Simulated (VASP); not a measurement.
The system is Ba3MgTa2O9.

```
CELL_PARAMETERS angstrom
5.84342 0.00000 0.00000
-2.92171 5.06055 0.00000
0.00000 0.00000 7.17867
ATOMIC_POSITIONS crystal
Ba 0.33333 0.66667 0.66412
Ba 0.00000 0.00000 0.00000
Ba 0.66667 0.33333 0.33588
Mg 0.00000 0.00000 0.50000
Ta 0.33333 0.66667 0.17675
Ta 0.66667 0.33333 0.82325
O 0.82791 0.17209 0.67542
O 0.82791 0.65581 0.67542
O 0.34419 0.17209 0.67542
O 0.65581 0.82791 0.32458
O 0.17209 0.34419 0.32458
O 0.17209 0.82791 0.32458
O 0.50000 0.00000 0.00000
O 0.00000 0.50000 0.00000
O 0.50000 0.50000 0.00000
```

The cell comes from a database or a generator and needn't be the stable form of this composition.

Base run:

```yaml
Program: VASP 6.6.1
Functional: PBE
Potentials_or_basis: VASP PAW PBE potentials, release 64 (Ba_sv, Mg, Ta_pv, O)
Cutoff: 520 eV
k_mesh: 5 × 5 × 3
Occupations: fermi-dirac, width 0.02 eV
Spin: no spin polarisation
```

Its results: band gap on the k mesh 3.31 eV, indirect (least direct gap 3.49 eV); pressure -0.3 GPa; largest force 0.015 eV/Å.

The run is repeated on the same cell with these changes: functional from PBE to revPBE. What comes out?

Band gap on the k mesh 3.34 eV, indirect (least direct gap 3.52 eV); pressure 2.5 GPa; largest force 0.031 eV/Å.

revPBE binds less tightly than PBE, so the same cell stands under more pressure.

Caveats: spin-orbit coupling is left out, which moves the levels of the heavy elements; an odd mesh through Γ misses points on the zone boundary, where band edges often lie; the PAW data sets were made with another functional, which shifts forces and pressure a little (some runs).

Of two timed runs behind this (inputs of 15 atoms), the shorter took 6.9 min of wall time and the longer 7 min, on one MPI rank of Intel Xeon Platinum 8375C (Ice Lake). Launch command: `mpirun -np 1 vasp_std > vasp.out`. The hosts were shared with other jobs.
